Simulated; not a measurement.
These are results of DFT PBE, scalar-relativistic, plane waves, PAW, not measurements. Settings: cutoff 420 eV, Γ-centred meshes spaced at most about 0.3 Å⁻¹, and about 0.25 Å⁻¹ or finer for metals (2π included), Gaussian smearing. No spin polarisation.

Each guess is relaxed in cell and atoms at zero pressure, on a coarse mesh first where it starts far from rest and then on a converged one. The steps can't lower the symmetry of the start, but it can rise. Energies are static (0 K, no zero-point motion).

Two unrelaxed guesses for BN:

Guess 1.

```xyz
8
Lattice="4.1221 0.0000 0.0000 0.0000 4.1221 0.0000 0.0000 0.0000 3.3178" Properties=species:S:1:pos:R:3 pbc="T T T"
B     0.9986    0.0000    1.6589
B     3.1235    0.0000    1.6589
B     0.0000    0.9986    1.6589
B     0.0000    3.1235    1.6589
N     2.0611    0.0000    2.6125
N     0.0000    2.0611    2.6125
N     2.0611    0.0000    0.7053
N     0.0000    2.0611    0.7053
```

Guess 2.

```xyz
6
Lattice="2.1738 0.0000 0.0000 0.0000 2.4537 0.0000 0.0000 0.0000 5.6693" Properties=species:S:1:pos:R:3 pbc="T T T"
B     1.0869    1.2269    1.0094
B     1.0869    1.2269    4.6599
B     0.0000    0.0000    2.8347
N     1.0869    0.0000    1.8252
N     0.0000    1.2269    0.0000
N     1.0869    0.0000    3.8441
```

**Question.** Where do they end, and which end is lower?

**Answer.** Guess 2 ends lower, by 250 meV/atom. Guess 1: P4/mmm at 7.0 Å³/atom → P4/mmm at 9.6 Å³/atom; Guess 2: Pmmm at 5.0 Å³/atom → Pmmm at 6.3 Å³/atom. Counting N atoms around B (those within 1.25 times the shortest such distance or 1.15 times the sum of covalent radii), the end of guess 1 has B 2 and the end of guess 2 has B 4. The end of guess 1 holds B–B units of three or more atoms (shortest 1.81 Å) and N–N pairs (shortest 1.27 Å); in the end of guess 2 the shortest B–B distance is 2.02 Å, near bonding range too and the shortest N–N distance is 2.23 Å. End of guess 1. Conventional cell: a = 4.761 Å, c = 3.387 Å. B is surrounded by 2 N at 1.53 Å and 2 B at 1.81 Å; around N lie 1 N at 1.27 Å and 2 B at 1.53 Å. End of guess 2. Conventional cell: a = 2.453 Å, b = 2.568 Å, c = 6.007 Å. B on a site of symmetry mm2 has 4 N at 1.55–1.59 Å; around B on a site of symmetry mmm lie 4 N at 1.66 Å; N on a site of symmetry mm2 is surrounded by 2 B at 1.55 Å and 2 B at 1.66 Å; 1 more site not described.

Ends held by symmetry can be saddle points. Neither end is the lowest form computed: that has the hexagonal BN type, space group P6_3/mmc (No. 194), is reached from a Materials Project cell and lies 1.07 eV/atom below the better end. Some structure types and database cells were kept out of the candidates from the start, so a known form may be missing.
